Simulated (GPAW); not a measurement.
Crystal: Sn2Pt.

```
CELL_PARAMETERS angstrom
0.00000 3.21250 3.21250
3.21250 0.00000 3.21250
3.21250 3.21250 0.00000
ATOMIC_POSITIONS crystal
Pt 0.00000 0.00000 0.00000
Sn 0.75000 0.75000 0.75000
Sn 0.25000 0.25000 0.25000
```

Base run:

```yaml
Program: GPAW 26.7.0
Functional: r2SCAN
Potentials_or_basis: GPAW PAW data sets (gpaw-data 1.2.1)
Cutoff: 600 eV
Basis: pw
k_mesh: 7 × 7 × 7
Occupations: fermi-dirac, width 0.05 eV
Spin: no spin polarisation
```

Its results: band gap on the k mesh none (metal or under the smearing width); pressure 3.4 GPa.

Q: The run is repeated on the same cell with these changes: potentials or basis from GPAW PAW data sets (gpaw-data 1.2.1) to GPAW PAW data sets (gpaw-data 1.2.1), other valence; cutoff from 600 eV to 450 eV; k mesh from 7 × 7 × 7 to 6 × 6 × 6; valence electrons from 44 to 38. What comes out?

A: Band gap on the k mesh none (metal or under the smearing width); pressure 0.8 GPa.

Caveats: the PAW data sets were made with another functional, which shifts forces and pressure a little; the cutoff is short for stress and forces, so pressures can be off by a GPa or more (some runs).

Not every run made on this cell is shown here.

Run times: of two timed runs behind this (r2SCAN single point; inputs of 3 atoms), the shorter needed 33 s of wall time and the longer 65 s, on one thread of AMD EPYC 9R45 (Zen 5) or Intel Xeon 6975P-C (Granite Rapids). The hosts were shared with other jobs, which can slow a run.
